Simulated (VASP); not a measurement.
# CdF₂: X-ray absorption at a core edge

CdF₂, Fm-3m (no. 225), 24 atoms in the cell. PBE, X-ray absorption, initial state without a core hole; PAW potentials F_GW, Cd_GW (PBE set).

Element with the hole: F; Shell: 1s; Excited electron: none; Cell repeated: 2 × 2 × 2.

## Input

INCAR:
```
SYSTEM = CdF2
GGA      = PE             ! functional
PREC     = Normal         ! precision mode
ENCUT    = 500            ! plane-wave cutoff, eV
EDIFF    = 1E-5           ! SCF threshold, eV
LREAL    = Auto         
LASPH    = .True.         ! aspherical terms in the spheres
ALGO     = Normal         ! electronic algorithm
NELM     = 120            ! most SCF steps
LWAVE    = .False.        ! write WAVECAR
LCHARG   = .False.        ! write CHGCAR
ISMEAR   = 0              ! smearing method
SIGMA    = 0.1            ! smearing width, eV
ICORELEVEL= 1            
CLNT     = 1            
CLN      = 1            
CLL      = 0            
CLZ      = 1            
CH_LSPEC = .True.       
CH_SIGMA = 0.3          
CH_NEDOS = 2000         
CH_AMPLIFICATION= 240.0        
NBANDS   = 278            ! bands
```

KPOINTS:
```
k-points
0
Gamma
  3 3 3
```

POSCAR:
```
CdF2
1.0
    0.0000000000      5.3880000000      5.3880000000
    5.3880000000      0.0000000000      5.3880000000
    5.3880000000      5.3880000000      0.0000000000
F F Cd
1 15 8
Direct
    0.3750000000      0.3750000000      0.3750000000
    0.3750000000      0.3750000000      0.8750000000
    0.3750000000      0.8750000000      0.3750000000
    0.3750000000      0.8750000000      0.8750000000
    0.8750000000      0.3750000000      0.3750000000
    0.8750000000      0.3750000000      0.8750000000
    0.8750000000      0.8750000000      0.3750000000
    0.8750000000      0.8750000000      0.8750000000
    0.1250000000      0.1250000000      0.1250000000
    0.1250000000      0.1250000000      0.6250000000
    0.1250000000      0.6250000000      0.1250000000
    0.1250000000      0.6250000000      0.6250000000
    0.6250000000      0.1250000000      0.1250000000
    0.6250000000      0.1250000000      0.6250000000
    0.6250000000      0.6250000000      0.1250000000
    0.6250000000      0.6250000000      0.6250000000
    0.0000000000      0.0000000000      0.0000000000
    0.0000000000      0.0000000000      0.5000000000
    0.0000000000      0.5000000000      0.0000000000
    0.0000000000      0.5000000000      0.5000000000
    0.5000000000      0.0000000000      0.0000000000
    0.5000000000      0.0000000000      0.5000000000
    0.5000000000      0.5000000000      0.0000000000
    0.5000000000      0.5000000000      0.5000000000
```

Commands:
```
cat potpaw_PBE.64/F_GW/POTCAR potpaw_PBE.64/F_GW/POTCAR potpaw_PBE.64/Cd_GW/POTCAR > POTCAR
mpirun -np 4 vasp_std > vasp.out
```

## Result

- Onset on the program's own scale (eV): 670.3
- Main peak above the onset (eV): 7.6

Peaks of the broadened spectrum:

| Above the onset (eV) | Height relative to the largest peak |
|---|---|
| 1.2 | 0.77 |
| 4.1 | 0.57 |
| 7.6 | 1.00 |
| 12.7 | 0.31 |
| 16.8 | 0.81 |

Spectrum, largest value 1:

| Energy from the onset (eV) | Intensity |
|---|---|
| -3 | 0.01 |
| -2 | 0.06 |
| -1 | 0.18 |
| 0 | 0.38 |
| 1 | 0.75 |
| 2 | 0.50 |
| 3 | 0.28 |
| 4 | 0.57 |
| 5 | 0.36 |
| 6 | 0.45 |
| 7 | 0.87 |
| 8 | 0.95 |
| 9 | 0.41 |
| 10 | 0.20 |
| 11 | 0.10 |
| 12 | 0.25 |
| 13 | 0.30 |
| 14 | 0.24 |
| 15 | 0.54 |
| 16 | 0.77 |
| 17 | 0.81 |
| 18 | 0.53 |
| 19 | 0.34 |
| 20 | 0.21 |

The onset is where the spectrum, broadened by 0.6 eV, first reaches half the height of its first peak; its absolute energy rests on the level of a frozen core, so only differences between like runs count.

VASP 6.6.1 took 144 s on 4 cores (Intel Xeon Platinum 8259CL @ 2.50GHz (Skylake/Cascade Lake)), a shared host.
